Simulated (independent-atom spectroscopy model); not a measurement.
Peak areas are calculated for a homogeneous solid (computed cross sections, dipole angular factors, TPP-2M paths, tabulated binding energies of the elements, no chemical shifts). The TPP-2M gap parameter is set to 0, which shortens the paths if the solid is an insulator. At this photon energy non-dipole terms are ignored and TPP-2M is extrapolated. Listed are full shells bound by more than 14 eV, with kinetic energy above 150 eV and area above 1 % of the strongest (a doublet is listed only if both partners pass the cuts on binding and kinetic energy, and then whole if its stronger partner passes 1 %); Auger lines and the 2s levels of N, O and F are left out, and shallow levels are bands in real solids. Conditions: photon energy 5414.7 eV, 54.7° between source and analyser; density 6.399 g/cm³.

**Question.** Which composition gives this spectrum?

```
binding energy (eV)  relative intensity
               40.4                 3.2
               41.9                 2.3
               66.2                 8.6
               68.0                 4.6
              103.3                14.6
              110.8                13.3
              169.4                 6.1
              532.0                28.5
              573.0                20.2
              583.4                14.4
              820.8                44.7
              852.7                61.1
              870.0                32.6
              870.8                24.6
             1006.0                24.2
             1008.6                78.3
             4341.0               100.0
             4612.0                45.0
             4939.0                19.2
```

In this model the signal per atom, relative to the largest, is 1.00 for the peak at 4341.0, 0.261 for the peak at 1008.6, 0.0476 for the peak at 532.0.

A. Ni₂Te₃O₈
B. NiTeO₃
C. NiTeO₄
D. Ni₃TeO₆

**Answer.** D. Assignments: 40.4 Te 4d5/2, 41.9 Te 4d3/2, 66.2 Ni 3p3/2, 68.0 Ni 3p1/2, 103.3 Te 4p, 110.8 Ni 3s, 169.4 Te 4s, 532.0 O 1s, 573.0 Te 3d5/2, 583.4 Te 3d3/2, 820.8 Te 3p3/2, 852.7 Ni 2p3/2, 870.0 Ni 2p1/2, 870.8 Te 3p1/2, 1006.0 Te 3s, 1008.6 Ni 2s, 4341.0 Te 2p3/2, 4612.0 Te 2p1/2, 4939.0 Te 2s. Intensity over signal per atom gives Te 100.0/1.00 ≈ 100, Ni 78.3/0.261 ≈ 300, O 28.5/0.0476 ≈ 600, in the ratio 1 : 3 : 6.
